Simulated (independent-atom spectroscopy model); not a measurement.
# Neutron scattering length density of Rb₃H₅Pt

Material: Rb₃H₅Pt, density 4.257 g/cm³ (from a DFT-relaxed cell). Calculated from tabulated bound coherent scattering lengths (real part) and cross sections, with absorption scaled as 1/v; nuclear scattering only.

Wavelength 6 Å, hydrogen as deuterium at the same cell volume (the density given is that of the natural compound).

| Property | Result |
| --- | --- |
| Scattering length density | 3.61 × 10⁻⁶ Å⁻² |
| Critical q | 0.0135 Å⁻¹ |
| Absorption coefficient | 0.214 cm⁻¹ |
| Incoherent coefficient | 0.0667 cm⁻¹ |
| N × coherent cross section (no crystal structure) | 0.328 cm⁻¹ |
| 1/e length, absorption and incoherent | 35.6 mm |
| X-ray scattering length density at Cu Kα (rₑNΣf₁, Henke) | 29.8 × 10⁻⁶ Å⁻² |
